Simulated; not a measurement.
The system is MnO2.

```
CELL_PARAMETERS angstrom
2.90416 0.00000 0.00000
0.00000 3.84481 0.00000
0.00000 0.00000 6.16426
ATOMIC_POSITIONS crystal
Mn 0.50000 0.50000 0.34330
Mn 0.00000 0.00000 0.65670
O 0.50000 0.00000 0.83757
O 0.00000 0.50000 0.16243
O 0.50000 0.00000 0.42180
O 0.00000 0.50000 0.57820
```

Measurements of this composition are mostly on another form, of space group No. 136.

Base run:

| Quantity | Value |
| --- | --- |
| Program | unnamed code |
| Functional | PBEsol |
| Potentials or basis | built-in PAW |
| Cutoff | 420 eV (not typed: the program's choice for these potentials) |
| k mesh | 8 × 6 × 4 |
| Occupations | fermi-dirac, width 0.05 eV |
| Spin | collinear spin, ferromagnetic start |
| Starting moments | [1.0, 1.0, 0.0, 0.0, 0.0, 0.0] μB |
| Fixed moment | 2 μB |

Its results: pressure -21.5 GPa; site moments Mn +0.87; O -0.03, -0.00 μB; largest force 2.538 eV/Å.

Q: The run is repeated on the same cell with these changes: fixed moment from 2 μB to 16 μB; moments at the start from [1.0, 1.0, 0.0, 0.0, 0.0, 0.0] to [8.0, 8.0, 0.0, 0.0, 0.0, 0.0]. What comes out?

A: Pressure 73.5 GPa; site moments Mn +3.73; O +1.41, +1.15 μB; largest force 5.656 eV/Å.

Caveats: the total moment is fixed, so each spin has its own Fermi level; only a ferromagnetic start was run, and an antiferromagnetic order may lie lower in energy; the PAW data sets come from PBE, with cores solved anew for the run's functional, which leaves a small shift of forces and pressure; forces of over 1 eV/Å show positions far from the minimum, so gaps and moduli don't describe the material at rest; the thresholds are loose for stress; the pressure on the cell as given is tens of GPa (some runs).

Run times: of two timed runs behind this (PBEsol single point; inputs of 6 atoms), the shorter took 14 s of wall time and the longer 23 s, on 2 threads of Arm Neoverse V1. Launch command: `dft run input.yaml --threads 2 --pin off --max-ram 5632MiB --backend cpu --events-out ev --progress --plain --runs-dir out`. The hosts were shared, and the program was a development build.
